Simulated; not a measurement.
Input and command of a calculation (plane waves; scalar-relativistic PAW potentials unless the input names others):

```yaml
crystal:
  lattice:
    - [4.4591227454, 0.0, 0.0]
    - [0.0, 4.4591227454, 0.0]
    - [0.0, 0.0, 4.6374876552]
  atoms:
    - { symbol: K, position: [0.0, 0.0, 0.0] }
    - { symbol: Cd, position: [0.5, 0.5, 0.5] }
    - { symbol: F, position: [0.0, 0.5, 0.5] }
    - { symbol: F, position: [0.5, 0.0, 0.5] }
    - { symbol: F, position: [0.5, 0.5, 0.0] }
  symmetry: { detect: false }
kpoints:
  mp_grid: { grid: [6, 6, 6] }
hamiltonian:
  xc: revpbe
scf:
  occupations: { method: cold, width: 0.01 }
output:
  forces: true
  eigenvalues: true
  stress: true
```

```bash
dft run input.yaml --threads 1 --pin off --max-ram 2560MiB --backend cpu --events-out ev --progress --plain --runs-dir out
```

Abridged log:
```
Pseudopotentials: kind: paw
Pseudopotential: K, paw, valence charge 9, recommended cutoff 420 eV (normal)
Pseudopotential: Cd, paw, valence charge 20, recommended cutoff 420 eV (normal)
Pseudopotential: F, paw, valence charge 7, recommended cutoff 420 eV (normal)
Functional definition: revPBE
Crystal: 5 atoms, lattice volume = 92.211 Å³
Basis set: ecut = 420 eV, 1815 PW (Γ), exchange–correlation on 60×60×64 points (8 copies of the dense FFT grid, shifted against one another)
Bands: 30, of which v1, the nominal top of the filled ones, is band 25 counted from 1 (24 counted from 0)
Symmetry: 1 space group operations
k-points: 112 of 216 (time reversal used)
Initial density: superposition of atomic densities (neutral atoms: chi_scale 0, normalization atom), corrected by the library's trained network
Initial wavefunctions: pseudopotential atomic-orbital guess
Functional: x = revpbe(κ = 1.245, μ = 0.21951497), c = pbe(β = 0.06672455)
SCF iter   1: F=—  HF=-12234.629518 eV  |F-HF|=—  |Δ(HF+E_count)|=         —  Δρ=4.64e-3  dr2=1.82e-2  ethr=1.77e-3  ⟨swp⟩=6.5  Hψ=14280  notcnv=0
SCF iter   2: F=—  HF=-12234.627232 eV  |F-HF|=—  |Δ(HF+E_count)|=   2.29e-3  S|Δr|=    0.00e0  Δρ=2.10e-3  dr2=1.59e-3  ethr=3.65e-5  ⟨swp⟩=2.3  Hψ=6939  notcnv=0  defer=112
SCF iter   3: F=—  HF=-12234.627216 eV  |F-HF|=—  |Δ(HF+E_count)|=   1.69e-5  S|Δr|=    0.00e0  Δρ=8.53e-4  dr2=5.68e-4  ethr=3.18e-6  ⟨swp⟩=2.0  Hψ=4675  notcnv=0
automatic band count: iteration 3 solves 29 bands in place of 30: the levels show a gap, and the empty bands left out lie too high to hold charge; the band table lists the bands solved (type scf.n_extra_bands for more)
SCF iter   4: F=—  HF=-12234.627334 eV  |F-HF|=—  |Δ(HF+E_count)|=   1.19e-4  S|Δr|=    0.00e0  Δρ=1.95e-4  dr2=4.31e-5  ethr=1.14e-6  ⟨swp⟩=2.7  Hψ=5566  notcnv=0
SCF iter   5: F=—  HF=-12234.627212 eV  |F-HF|=—  |Δ(HF+E_count)|=   1.22e-4  S|Δr|=    0.00e0  Δρ=7.77e-5  dr2=5.49e-6  ethr=8.63e-8  ⟨swp⟩=2.0  Hψ=5936  notcnv=0
SCF iter   6: F=—  HF=-12234.627222 eV  |F-HF|=—  |Δ(HF+E_count)|=   9.88e-6  S|Δr|=    0.00e0  Δρ=8.31e-5  dr2=4.10e-6  ethr=1.10e-8  ⟨swp⟩=2.0  Hψ=5723  notcnv=0
SCF iter   7: F=—  HF=-12234.627222 eV  |F-HF|=—  |Δ(HF+E_count)|=   5.36e-7  S|Δr|=    0.00e0  Δρ=1.08e-5  dr2=1.25e-7  ethr=8.20e-9  ⟨swp⟩=2.0  Hψ=5254  notcnv=0
SCF iter   8: F=-12234.627222 eV  HF=-12234.627222 eV  |F-HF|=1.64e-8  |Δ(HF+E_count)|=   1.49e-7  S|Δr|=    0.00e0  Δρ=3.37e-6  dr2=9.96e-9  ethr=2.00e-10  ⟨swp⟩=5.7  Hψ=12195  notcnv=0
SCF 1 converged in 8 iterations: F = -12234.627222 eV  dr2 = 9.96e-9
SCF converged after 8 iterations
Stability not checked: this state was not tested for a lower state beside it, because cold or Methfessel-Paxton smearing, or corrected tetrahedra, fill the levels in a way that the test cannot read (fill_not_monotonic; see scf.lower_state_search)
Free energy (F): -12234.627222 eV
Harris-Foulkes:  -12234.627222 eV  (|F-HF|=1.64e-8)
Internal energy: -12234.627222 eV  (E = F + TS)
E sigma→0 (E₀):  -12234.627222 eV
Fermi energy:    4.650771 eV
Step filling:    the computed levels leave a gap of 3.1453 eV = 314.5 smearing widths at the electron count; against every level under it full and every level over it empty, smearing changes F+E_penalty+E_count by +0.00e0 meV and its σ→0 estimate by +0.00e0 meV
--- Forces (eV/Å), atoms counted from 1 ---
  atom   1  K     -0.00000005     0.00000002    -0.00000006
  atom   2  Cd     0.00000023    -0.00000007    -0.00000029
  atom   3  F      0.00000002    -0.00000003     0.00000001
  atom   4  F      0.00000002     0.00000000     0.00000001
  atom   5  F     -0.00000003     0.00000002     0.00000001
--- Stress (GPa, compression-positive) ---
        1.173024       0.000000       0.000000
        0.000000       1.173021       0.000000
        0.000000       0.000000      -1.134081
  P = ⅓ Tr σ = 0.4040 GPa (4.040 kbar)
```

Apart from outputs and empty bands, the input differs from a reference run on usual settings in hamiltonian.xc: "pbe" → "revpbe"; scf.occupations.method: "gaussian" → "cold"; scf.occupations.width: 0.02 → 0.01; crystal.symmetry: not typed → {"detect": false}; basis.ecutwfc: 420 → not typed. The reference, at the same geometry (not necessarily relaxed), gave pressure -1.79 GPa, largest force 0.000 eV/Å, gap on the mesh 2.97 eV. This run converged in 8 SCF iterations (reference: 6) with a total energy on another zero, pressure 0.40 GPa, largest force 0.000 eV/Å, gap on the mesh 3.15 eV.

Time: 33 s on 1 thread of Intel(R) Xeon(R) Platinum 8259CL CPU @ 2.50GHz (Skylake/Cascade Lake) (shared host), peak memory 0.54 GiB.